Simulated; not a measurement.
## AgI: one input, then a changed one

The cell is COD entry 1509386, as deposited and not checked against the literature; nothing was relaxed. The listed cell was then made from it by scaling, straining or moving an atom.

First run: DFT, PBE, PAW with the program's default frozen-core files, scalar-relativistic.

Command: `dft run input.yaml --threads 1 --pin off --max-ram 2048MiB --backend cpu --events-out ev --progress --plain --runs-dir out` The run took 6.4 s on 1 thread of Arm Neoverse V1 (shared host), peak memory 0.41 GiB.

```yaml
crystal:
  lattice:
    - [-0.0455025, 3.01074875, 3.01074875]
    - [3.01074875, -0.0455025, 3.01074875]
    - [3.01074875, 3.01074875, -0.0455025]
  atoms:
    - { symbol: Ag, position: [0.0, 0.0, 0.0] }
    - { symbol: I, position: [0.5, 0.5, 0.5] }
kpoints:
  mp_grid: { grid: [8, 8, 8] }
scf:
  occupations: { method: fermi_dirac, width: 0.02 }
hamiltonian:
  xc: pbe
  pseudopotentials: { kind: paw }
output:
  forces: true
  stress: true
  eigenvalues: true
  efg: { contact_densities: true }
```

Result: converged; pressure 1.76 GPa; gap on the k mesh 0.59 eV; 6 SCF iterations.

No spin–orbit coupling, which matters for the heavy atoms here.

The input is then changed:

```diff
@@ -8,9 +8,9 @@
     - { symbol: I, position: [0.5, 0.5, 0.5] }
 kpoints:
-  mp_grid: { grid: [8, 8, 8] }
+  mp_grid: { grid: [5, 5, 5] }
 scf:
   occupations: { method: fermi_dirac, width: 0.02 }
 hamiltonian:
-  xc: pbe
+  xc: pbesol
   pseudopotentials: { kind: paw }
 output:
@@ -19,3 +19,5 @@
   eigenvalues: true
   efg: { contact_densities: true }
+basis:
+  ecutwfc: "14.7 Ry"
```

What does the second run give?

It converged; pressure -0.35 GPa; gap on the k mesh 1.13 eV (the mesh can miss the band edges); 8 SCF iterations.
